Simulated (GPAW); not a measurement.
Here is a GPAW 26.7.0 calculation.

Contents of run.py:

```python
import numpy as np
from ase import Atoms
from ase.dft.bandgap import bandgap
from ase.io import write
from gpaw import GPAW, PW
from gpaw.response.df import DielectricFunction

atoms = Atoms(['W', 'O', 'O', 'O'],
              cell=[[3.80620475, 0.0, 0.0],
                    [0.0, 3.80620475, 0.0],
                    [0.0, 0.0, 3.80620475]],
              scaled_positions=[[0.0, 0.0, 0.0],
                                [0.5, 0.0, 0.0],
                                [0.0, 0.5, 0.0],
                                [0.0, 0.0, 0.5]],
              pbc=True)

calc = GPAW(mode=PW(600),
            xc='PBE',
            kpts={'size': (6, 6, 6), 'gamma': True},
            occupations={'name': 'fermi-dirac', 'width': 0.001},
            setups={'W': ':d,6.0'},
            nbands=30,
            convergence={'density': 1e-06},
            maxiter=150,
            txt='gpaw.txt')
atoms.calc = calc
energy = atoms.get_potential_energy()
calc.write('gs.gpw')
write('result.traj', atoms)
print(f'Energy: {energy:.6f} eV')
print('Fermi level:', round(calc.get_fermi_level(), 4), 'eV')
print(f'Gap: {bandgap(calc)[0]:.4f} eV, direct: {bandgap(calc, direct=True)[0]:.4f} eV')

for size in [(11, 11, 11)]:
    name = 'x'.join(str(n) for n in size)
    dense = calc.fixed_density(kpts={'size': size, 'gamma': True},
                               nbands=62, convergence={'bands': 56, 'eigenstates': 1e-7},
                               update_fermi_level=True, txt=f'dense-{name}.txt')
    dense.write(f'{name}.gpw', mode='all')
    df = DielectricFunction(f'{name}.gpw', frequencies=np.array([0.0]), hilbert=False, eta=0.001,
                            ecut=80, nbands=56, intraband=False, txt=f'df-{name}.txt')
    for xc in ['RPA']:
        for direction in ['x', 'y', 'z', [0, 1, 1], [1, 0, 1], [1, 1, 0]]:
            e0, e = df.get_macroscopic_dielectric_constant(xc=xc, direction=direction)
            print(f'{name} {xc} {direction}: {e0:.4f} without, {e:.4f} with local fields')
```

Potentials or basis: GPAW PAW data sets (gpaw-data 1.2.1), pw.

Command:

```sh
$ OMP_NUM_THREADS=1 python run.py
```

Question: Predict the electronic dielectric tensor (diagonal).

Answer: 5.83.

Question: Estimate the band gap on the k mesh.

Answer: 1.35 eV, indirect (least direct gap 2.48 eV).

Electronic dielectric tensor:
```
5.83 0.00 0.00
0.00 5.83 0.00
0.00 0.00 5.83
```

Caveat: the long-wavelength limit can be off by several per cent where d states take part; response on these states lacks terms of the Hamiltonian; spin-orbit coupling is left out, which moves the levels of the heavy elements; an odd mesh through Γ misses points on the zone boundary, where band edges often lie.

Run time: a run of the GPAW calculation behind this (4 atoms in its input) took 3.2 min on one thread of Arm Neoverse V1. The host was shared with other jobs.
